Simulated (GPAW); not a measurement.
# HgTe (Coloradoite) (F-43m) in GPAW: notebook

The runs below take HgTe (Coloradoite) through equation of state, band structure, with revTPSS, optPBE-vdW, vdW-DF, BP86+D4, PBEint.

Program: GPAW 26.7.0. These are calculated values, not measurements. Logs are shortened: lines on timing, memory, paths and dates and some standing lists are left out, and cuts for length are marked. The log counts tension as positive stress, the text compression.

**What was measured.**

From a printed reference work, monograph, for a bulk crystal of HgTe: bulk modulus 43 GPa.

The results are compared with them further down.

### Step 1. The structure

It takes space group F-43m (No. 216, cubic). Conventional cell: a = 6.429 Å, b = 6.429 Å, c = 6.429 Å, α = 90.00°, β = 90.00°, γ = 90.00°. Hg (site symmetry -43m) has 4 Te at 2.78 Å as nearest neighbours. Te (site symmetry -43m) has 4 Hg at 2.78 Å as nearest neighbours.

### Step 2. Equation of state, revTPSS

The input, run.py:

```python
import spglib
from ase import Atoms
from ase.eos import EquationOfState
from ase.io import Trajectory, read
from ase.units import GPa
from gpaw import GPAW, PW

atoms = read('HgTe.cif')
cell, positions, numbers = spglib.find_primitive(
    (atoms.cell[:], atoms.get_scaled_positions(), atoms.numbers), symprec=1e-4)
atoms = Atoms(numbers, cell=cell, scaled_positions=positions, pbc=True)

traj = Trajectory('eos.traj', 'w')
volumes, energies = [], []
for x in [0.94, 0.96, 0.98, 1.0, 1.02, 1.04, 1.06]:
    a = atoms.copy()
    a.set_cell(atoms.cell * x**(1 / 3), scale_atoms=True)
    calc = GPAW(mode=PW(600),
                xc='MGGA_X_REVTPSS+MGGA_C_REVTPSS',
                kpts={'size': (6, 6, 6), 'gamma': True},
                occupations={'name': 'fermi-dirac', 'width': 0.05},
                nbands=18,
                convergence={'density': 1e-05, 'energy': 1e-05},
                eigensolver='davidson',
                maxiter=150,
                txt=f'eos-{x:.2f}.txt')
    a.calc = calc
    energies.append(a.get_potential_energy(force_consistent=True))
    volumes.append(a.get_volume())
    p = -a.get_stress()[:3].mean() / GPa
    calc.write(f'eos-{x:.2f}.gpw')
    traj.write(a)
    print(f'{x:.2f} {volumes[-1]:10.4f} A^3 {energies[-1]:14.6f} eV {p:9.3f} GPa', flush=True)

v0, e0, B = EquationOfState(volumes, energies, eos='birchmurnaghan').fit()
print(f'V0 = {v0:.4f} A^3, E0 = {e0:.6f} eV, B0 = {B / GPa:.2f} GPa')
```

The input, HgTe.cif:

```cif
data_HgTe
_cell_length_a 6.42900000
_cell_length_b 6.42900000
_cell_length_c 6.42900000
_cell_angle_alpha 90.00000000
_cell_angle_beta 90.00000000
_cell_angle_gamma 90.00000000
_space_group_name_H-M_alt 'F-43m'
_space_group_name_Hall 'F -4 2 3'
_space_group_IT_number 216
loop_
_space_group_symop_operation_xyz
'x,y,z'
'y,-x,-z'
'-x,-y,z'
'-y,x,-z'
'x,-y,-z'
'y,x,z'
'-x,y,-z'
'-y,-x,z'
'z,x,y'
'-z,y,-x'
'z,-x,-y'
'-z,-y,x'
'-z,x,-y'
'z,y,x'
'-z,-x,y'
'z,-y,-x'
'y,z,x'
'-x,-z,y'
'-y,z,-x'
'x,-z,-y'
'-y,-z,x'
'x,z,y'
'y,-z,-x'
'-x,z,-y'
'x,y+1/2,z+1/2'
'y,-x+1/2,-z+1/2'
'-x,-y+1/2,z+1/2'
'-y,x+1/2,-z+1/2'
'x,-y+1/2,-z+1/2'
'y,x+1/2,z+1/2'
'-x,y+1/2,-z+1/2'
'-y,-x+1/2,z+1/2'
'z,x+1/2,y+1/2'
'-z,y+1/2,-x+1/2'
'z,-x+1/2,-y+1/2'
'-z,-y+1/2,x+1/2'
'-z,x+1/2,-y+1/2'
'z,y+1/2,x+1/2'
'-z,-x+1/2,y+1/2'
'z,-y+1/2,-x+1/2'
'y,z+1/2,x+1/2'
'-x,-z+1/2,y+1/2'
'-y,z+1/2,-x+1/2'
'x,-z+1/2,-y+1/2'
'-y,-z+1/2,x+1/2'
'x,z+1/2,y+1/2'
'y,-z+1/2,-x+1/2'
'-x,z+1/2,-y+1/2'
'x+1/2,y,z+1/2'
'y+1/2,-x,-z+1/2'
'-x+1/2,-y,z+1/2'
'-y+1/2,x,-z+1/2'
'x+1/2,-y,-z+1/2'
'y+1/2,x,z+1/2'
'-x+1/2,y,-z+1/2'
'-y+1/2,-x,z+1/2'
'z+1/2,x,y+1/2'
'-z+1/2,y,-x+1/2'
'z+1/2,-x,-y+1/2'
'-z+1/2,-y,x+1/2'
'-z+1/2,x,-y+1/2'
'z+1/2,y,x+1/2'
'-z+1/2,-x,y+1/2'
'z+1/2,-y,-x+1/2'
'y+1/2,z,x+1/2'
'-x+1/2,-z,y+1/2'
'-y+1/2,z,-x+1/2'
'x+1/2,-z,-y+1/2'
'-y+1/2,-z,x+1/2'
'x+1/2,z,y+1/2'
'y+1/2,-z,-x+1/2'
'-x+1/2,z,-y+1/2'
'x+1/2,y+1/2,z'
'y+1/2,-x+1/2,-z'
'-x+1/2,-y+1/2,z'
'-y+1/2,x+1/2,-z'
'x+1/2,-y+1/2,-z'
'y+1/2,x+1/2,z'
'-x+1/2,y+1/2,-z'
'-y+1/2,-x+1/2,z'
'z+1/2,x+1/2,y'
'-z+1/2,y+1/2,-x'
'z+1/2,-x+1/2,-y'
'-z+1/2,-y+1/2,x'
'-z+1/2,x+1/2,-y'
'z+1/2,y+1/2,x'
'-z+1/2,-x+1/2,y'
'z+1/2,-y+1/2,-x'
'y+1/2,z+1/2,x'
'-x+1/2,-z+1/2,y'
'-y+1/2,z+1/2,-x'
'x+1/2,-z+1/2,-y'
'-y+1/2,-z+1/2,x'
'x+1/2,z+1/2,y'
'y+1/2,-z+1/2,-x'
'-x+1/2,z+1/2,-y'
loop_
_atom_site_label
_atom_site_type_symbol
_atom_site_symmetry_multiplicity
_atom_site_Wyckoff_symbol
_atom_site_fract_x
_atom_site_fract_y
_atom_site_fract_z
_atom_site_occupancy
Hg1 Hg 4 a 0.0000000000 0.0000000000 0.0000000000 1
Te1 Te 4 c 0.2500000000 0.2500000000 0.2500000000 1
```

Potentials or basis: GPAW PAW data sets (gpaw-data 1.2.1), pw.

Command:

```console
$ OMP_NUM_THREADS=1 python run.py
```

Standard output:

```text
__  _  _
 | _ |_)|_||  |
 |__||  | ||/\| - 26.7.0

Input parameters:
  mode=PW(ecut=600.0),
  convergence={'density': 1e-05, 'energy': 1e-05},
  eigensolver=Davidson(niter=2),
  kpts=MonkhorstPack(size=(6, 6, 6), gamma=True),
  maxiter=150,
  nbands=18,
  occupations=Occupations(name='fermi-dirac', width=0.05),
  xc=XC(name='MGGA_X_REVTPSS+MGGA_C_REVTPSS')

Diagonalizing LCAO Hamiltonian
Converting LCAO to pw mode

            Te

       Hg

Atoms  # Å, Bohr magnetons
|   | symbol |        x |        y |        z |    initial magnetic moments |
|---|--------|----------|----------|----------|-----------------------------|
| 0 |     Hg | 0.000000 | 0.000000 | 0.000000 | ( 0.0000,  0.0000,  0.0000) |
| 1 |     Te | 1.574440 | 1.574440 | 1.574440 | ( 0.0000,  0.0000,  0.0000) |

Unit cell  # Å
| periodic |        x |        y |        z |  lengths |    angles |
|----------|----------|----------|----------|----------|-----------|
|      yes | 0.000000 | 3.148880 | 3.148880 | 4.453188 | 60.000000 |
|      yes | 3.148880 | 0.000000 | 3.148880 | 4.453188 | 60.000000 |
|      yes | 3.148880 | 3.148880 | 0.000000 | 4.453188 | 60.000000 |

Number of symmetries: 24
Symmetry operations  # r_c * U_cc + t_c -> r_c
|    | kind |            matrix            |
|----|------|------------------------------|
|  0 |  E   |  1, 0, 0,  0, 1, 0,  0, 0, 1 |
|  1 |  σ   |  1, 0, 0,  0, 0, 1,  0, 1, 0 |
|  2 |  σ   |  1, 0,-1,  0, 1,-1,  0, 0,-1 |
|  3 |  C3  |  1, 0,-1,  0, 0,-1,  0, 1,-1 |
|  4 |  C3  |  1,-1, 0,  0,-1, 1,  0,-1, 0 |
|  5 |  σ   |  1,-1, 0,  0,-1, 0,  0,-1, 1 |
|  6 |  σ   |  0, 1, 0,  1, 0, 0,  0, 0, 1 |
|  7 |  C3  |  0, 1, 0,  0, 0, 1,  1, 0, 0 |
|  8 |  C2  |  0, 1,-1,  1, 0,-1,  0, 0,-1 |
|  9 |  S4  |  0, 1,-1,  0, 0,-1,  1, 0,-1 |
| 10 |  C3  |  0, 0, 1,  1, 0, 0,  0, 1, 0 |
| 11 |  σ   |  0, 0, 1,  0, 1, 0,  1, 0, 0 |
| 12 |  S4  |  0, 0,-1,  1, 0,-1,  0, 1,-1 |
| 13 |  C3  |  0, 0,-1,  0, 1,-1,  1, 0,-1 |
| 14 |  S4  |  0,-1, 1,  1,-1, 0,  0,-1, 0 |
| 15 |  C2  |  0,-1, 1,  0,-1, 0,  1,-1, 0 |
| 16 |  C3  |  0,-1, 0,  1,-1, 0,  0,-1, 1 |
| 17 |  S4  |  0,-1, 0,  0,-1, 1,  1,-1, 0 |
| 18 |  S4  | -1, 1, 0, -1, 0, 1, -1, 0, 0 |
| 19 |  C3  | -1, 1, 0, -1, 0, 0, -1, 0, 1 |
| 20 |  C3  | -1, 0, 1, -1, 1, 0, -1, 0, 0 |
| 21 |  S4  | -1, 0, 1, -1, 0, 0, -1, 1, 0 |
| 22 |  σ   | -1, 0, 0, -1, 1, 0, -1, 0, 1 |
| 23 |  C2  | -1, 0, 0, -1, 0, 1, -1, 1, 0 |

BZ-sampling:
  Number of BZ points: 216
  Number of IBZ points: 16

  Monkhorst-Pack size: [6, 6, 6]
  Monkhorst-Pack shift: [0.08333333333333333, 0.08333333333333333, 0.08333333333333333]

K-points  # in reciprocal-cell coordinates
|     |                                coordinates |     weight |
|-----|--------------------------------------------|------------|
|   0 | (  0.00000000,   0.00000000,   0.00000000) | 0.00462963 |
|   1 | (  0.16666667,   0.16666667,   0.00000000) | 0.02777778 |
|   2 | (  0.16666667,   0.16666667,   0.16666667) | 0.03703704 |
|   3 | (  0.33333333,   0.16666667,   0.16666667) | 0.05555556 |
|   4 | (  0.33333333,   0.33333333,  -0.33333333) | 0.05555556 |
|   5 | (  0.33333333,   0.33333333,   0.00000000) | 0.02777778 |
|   6 | (  0.33333333,   0.33333333,   0.16666667) | 0.11111111 |
|   7 | (  0.33333333,   0.33333333,   0.33333333) | 0.03703704 |
|   8 | (  0.50000000,   0.33333333,  -0.33333333) | 0.11111111 |
|   9 | (  0.50000000,   0.33333333,  -0.16666667) | 0.05555556 |
| ... |                                            |            |
|  15 | (  0.50000000,   0.50000000,   0.50000000) | 0.01851852 |

Plane wave coefficients: 2100
Cutoff: 600.0 eV

Spin-components: 1 (collinear spins)
Bands:           18
Projectors:      11
Spin-degeneracy: 2
Datatype:        complex128

Parallelization:
  kpt:    1
  domain: 1
  band:   1

Density:
  Valence electrons: 24.0
  Components: 1
  Grid points: [27 27 27]
  Charge: 0.0  # |e|

Potential:
  Grid points: [27 27 27]

species:
  Hg:
    name:    Mercury
    Z:       80.0
    valence: 18
    core:    62
    charge:  0.0  # [|e|]
    compensation charges:
      type: gauss
      rc: 0.41  # [Å]
      lmax: 2
    cutoffs:
      filter: 2.17  # [Å]
      core: 2.06  # [Å]
    projectors
    | kind |    occ | energy [eV] | rcut [Å] |
    |------|--------|-------------|----------|
    |   6s |  2.000 |      -6.783 |    1.307 |
    |   5p |  6.000 |     -66.572 |    1.291 |
    |   6p |  0.000 |      -1.056 |    1.291 |
    |   5d | 10.000 |      -9.891 |    1.302 |
    |    s |        |      20.429 |    1.307 |
    |    d |        |      17.320 |    1.302 |

    Using partial waves for Hg as LCAO basis

  Te:
    name:    Tellurium
    Z:       52.0
    valence: 6
    core:    46
    charge:  0.0  # [|e|]
    compensation charges:
      type: gauss
      rc: 0.36  # [Å]
      lmax: 2
    cutoffs:
      filter: 2.09  # [Å]
      core: 3.17  # [Å]
    projectors
    | kind |    occ | energy [eV] | rcut [Å] |
    |------|--------|-------------|----------|
    |   5s |  2.000 |     -15.089 |    1.180 |
    |   5p |  4.000 |      -5.955 |    1.196 |
    |    s |        |      12.123 |    1.180 |
    |    p |        |      21.256 |    1.196 |
    |    d |        |       0.000 |    1.238 |

    Using partial waves for Te as LCAO basis

Reference energy: -717946.462161  # eV

eigensolver:
  Davidson
  Converge bands: occupied
  niter=2

density mixing:
  MSR1-Mixer
  Pratt-step length: 0.05
  Maximum mixing coefficient: 0.75
  Old densities: 10
  SVD Regularization: 0.005
  Good broyden scale: 1.0
  Trust region scale: 1.0
  Backstep threshold: 4.0
  History deletion threshold: 6.0
  Fourier metric: weight=20.0, sigma=0.015

occupation numbers:
  Fermi-Dirac:
    width: 0.0500  # eV

poisson solver:
  ecut: 4800.0  # eV

xc functional:
  name: MGGA_X_REVTPSS+MGGA_C_REVTPSS with 2 nearest neighbor stencil

convergence criteria:
- Maximum integral of absolute [dens]ity change: 1e-05 electrons / valence electron
- Maximum [total energy] change in last 3 cyles: 1e-05 eV / valence electron
- Maximum integral of absolute [eigenst]ate change: 4e-08 eV^2 / valence electron
maximum number of iterations: 150

SCF iterations
|iter     | |      energy | eigst |  dens |
|---------|-|-------------|-------|-------|
|iter:   1| |  228.142797 | +2.02 |       |
|iter:   2| |   80.771523 | +1.14 | -0.91 |
|iter:   3| |   79.378020 | +0.09 | -1.47 |
|iter:   4| |   79.399470 | -0.75 | -1.50 |
|iter:   5| |   79.369203 | -1.71 | -1.70 |
|iter:   6| |   79.371671 | -2.47 | -1.88 |
|iter:   7| |   79.369275 | -2.78 | -1.91 |
|iter:   8| |   79.361143 | -3.18 | -2.15 |
|iter:   9| |   79.360917 | -3.94 | -2.39 |
|iter:  10| |   79.363917 | -3.22 | -2.41 |
|iter:  11| |   79.363791 | -4.14 | -2.69 |
|iter:  12| |   79.363515 | -4.38 | -3.03 |
|iter:  13| |   79.363547 | -5.17 | -3.28 |
|iter:  14| |   79.363534c| -5.32 | -3.79 |
|iter:  15| |   79.363533c| -5.97 | -4.62 |
|iter:  16| |   79.363532c| -6.35 | -4.98 |
|iter:  17| |   79.363532c| -7.03 | -5.50c|
|iter:  18| |   79.363532c| -7.33 | -5.84c|
|iter:  19| |   79.363532c| -8.57c| -6.14c|

Converged in 19 steps
Energy contributions relative to reference atoms: (reference = -717946.462161)

Energy contributions:
  Kinetic:          31.665714
  Coulomb:         -25.748003
  Zero:             -1.805707
  External:          0.000000
  Xc:               75.251989
  Entropy:          -0.000920
  Spinorbit:         0.000000
  ----------------------------
  Free energy:      79.363072
  Extrapolated:     79.363532

dipole moment: (-26.763696, -26.763696, -26.763696)  # |e|*Ang

Fermi level: 5.430
Eigenvalues  # (at kpt = [0.000, 0.000, 0.000])
| band index |      eig [eV] | occ [0-2] |
|------------|---------------|-----------|
|          0 |       -58.830 |     2.000 |
|        ... |               |           |
|          5 |        -2.612 |     2.000 |
|          6 |        -2.612 |     2.000 |
|          7 |        -2.019 |     2.000 |
|          8 |        -2.019 |     2.000 |
|          9 |         5.128 |     1.995 |
|         10 |         5.395 |     1.340 |
|         11 |         5.395 |     1.340 |
|         12 |         5.395 |     1.340 |
|         13 |         9.603 |     0.000 |
|         14 |         9.603 |     0.000 |
|         15 |         9.603 |     0.000 |
|         16 |        11.935 |     0.000 |
|         17 |        15.295 |     0.000 |

No gap
No difference between direct/indirect transitions

Stress tensor  # eV/Ang^3
|         x |         y |         z |
|-----------|-----------|-----------|
| -0.042037 |  0.000000 | -0.000000 |
|  0.000000 | -0.042037 |  0.000000 |
| -0.000000 |  0.000000 | -0.042037 |

# Writing to eos-0.94.gpw (mode='')
```

It took 9.2 min on 1 thread of Arm Neoverse V1, shared host; peak memory 1.1 GiB.

What came out:

* Equilibrium volume: 35.48 Å³/atom (rough: see the caveat)
* Bulk modulus: 38 GPa (rough)

Energy against volume, from the lowest point:
| volume (Å³/atom) | energy (meV/atom) |
| --- | --- |
| 31.223 | 78.40 |
| 31.887 | 53.39 |
| 32.551 | 33.90 |
| 33.215 | 19.32 |
| 33.880 | 9.13 |
| 34.544 | 2.83 |
| 35.208 | 0.00 |

Caveat: the minimum lies near or beyond the end of the volumes run; the PAW data sets were made with another functional, which shifts forces and pressure a little. Spin-orbit coupling is left out, which matters for the levels of Hg, Te.

[end of part 1 of 3]
